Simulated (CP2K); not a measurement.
Crystal: KNbO3.

```
Nb K O
1.0
     4.02918    0.00000    0.00000
     0.00000    4.02918    0.00000
     0.00000    0.00000    4.02918
Nb K O
1 1 3
Direct
  0.50000 0.50000 0.50000
  0.00000 0.00000 0.00000
  0.50000 0.50000 0.00000
  0.50000 0.00000 0.50000
  0.00000 0.50000 0.50000
```

Measurements of this composition are mostly on another form, of space group No. 38.

Base run:

- Program: CP2K 2026.2
- Functional: revPBE
- Potentials or basis: POTENTIAL_UZH Nb GTH-PBE-q13, K GTH-PBE-q9, O GTH-PBE-q6; DZVP-MOLOPT-PBE-GTH basis
- Density cutoff: 11565 eV
- k mesh: 7 × 7 × 7
- Occupations: fermi-dirac, width 0.05 eV
- Spin: no spin polarisation

Its results: band gap on the k mesh 1.51 eV, indirect (least direct gap 2.15 eV); pressure 4.1 GPa.

After a change of settings the same cell gave: band gap on the k mesh 1.50 eV, indirect (least direct gap 2.14 eV); pressure 0.0 GPa. Which change was it?
A. functional from revPBE to PW91
B. functional from revPBE to MS2
C. functional from revPBE to LDA
D. functional from revPBE to optB88-vdW

D.

Caveats: the potentials were made for another functional, which shifts forces and pressure; an odd mesh through Γ misses points on the zone boundary, where band edges often lie; the basis of atomic orbitals isn't converged, which shifts pressures, moduli and gaps.

Runs at the PBE level aren't shown here.

Run times: 6 timed runs behind this (inputs of 5 atoms) took 2.3 to 5.8 min of wall time each (median 2.4 min), on one thread of Arm Neoverse N1. Among them: LDA single point, 2.3 min; PW91 single point, 2.3 min; revPBE single point, 2.5 min; optB88-vdW single point, 3.3 min; MS2 single point, 5.8 min. This isn't a like-for-like benchmark. The hosts were shared with other jobs, which can slow a run.
